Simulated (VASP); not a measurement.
FeI2:

```xyz
3
Lattice="4.0400 0.0000 0.0000 -2.0200 3.4987 0.0000 0.0000 0.0000 6.7500" Properties=species:S:1:pos:R:3 pbc="T T T"
I     2.0200    1.1662    5.0625
I     0.0000    2.3325    1.6875
Fe    0.0000    0.0000    0.0000
```

```yaml
Program: VASP 6.6.1
Task: relaxation of cell and atoms
Functional: optPBE-vdW
Potentials_or_basis: VASP PAW PBE potentials, release 64 (I, Fe)
Cutoff: 600 eV
k_mesh: 8 × 8 × 4
Occupations: fermi-dirac, width 0.05 eV
Spin: collinear spin, ferromagnetic start
Starting_moments: "[0.0, 0.0, 3.0] μB"
```

At the start: pressure -0.7 GPa; volume 31.80 Å³/atom.

How do energy, volume and symmetry change on relaxing?

Over 9 steps the energy falls by 9.9 meV/atom and the volume is 32.35 Å³/atom (+1.7 %); space group P-3m1 (No. 164, to 0.05 Å); moment 4.00 μB per cell.

Step by step:
| step | energy change (eV) | largest force (eV/Å) | pressure (GPa) | volume (Å³) |
| --- | --- | --- | --- | --- |
| 1 | 0.0000 | 0.4039 | -0.71 | 95.41 |
| 2 | -0.0149 | 0.1798 | 0.31 | 93.47 |
| 3 | -0.0151 | 0.1452 | 0.46 | 93.19 |
| 4 | -0.0200 | 0.1105 | 0.31 | 94.03 |
| 5 | -0.0252 | 0.0309 | -0.01 | 96.11 |
| 6 | -0.0275 | 0.0268 | 0.01 | 96.38 |
| 7 | -0.0294 | 0.0208 | 0.03 | 96.78 |
| 8 | -0.0282 | 0.0132 | 0.12 | 97.56 |
| 9 | -0.0297 | 0.0160 | 0.05 | 97.04 |

Final structure:
```cif
data_structure
_symmetry_space_group_name_H-M 'P 1'
_symmetry_Int_Tables_number 1
_cell_length_a 4.0367
_cell_length_b 4.0367
_cell_length_c 6.8761
_cell_angle_alpha 90.000
_cell_angle_beta 90.000
_cell_angle_gamma 120.000
_cell_volume 97.04
loop_
_atom_site_label
_atom_site_type_symbol
_atom_site_fract_x
_atom_site_fract_y
_atom_site_fract_z
_atom_site_occupancy
I1 I 0.66667 0.33333 0.76256 1
I2 I 0.33333 0.66667 0.23744 1
Fe1 Fe 0.00000 0.00000 0.00000 1
```

Caveat: the PAW data sets were made with another functional, which shifts forces and pressure a little.

The optPBE-vdW cell relaxation behind this (3 atoms in its input) took 16 min of wall time on one MPI rank of Intel Xeon 6975P-C (Granite Rapids). Command: `mpirun -np 1 vasp_std > vasp.out`. The host was shared, so the time is rough.
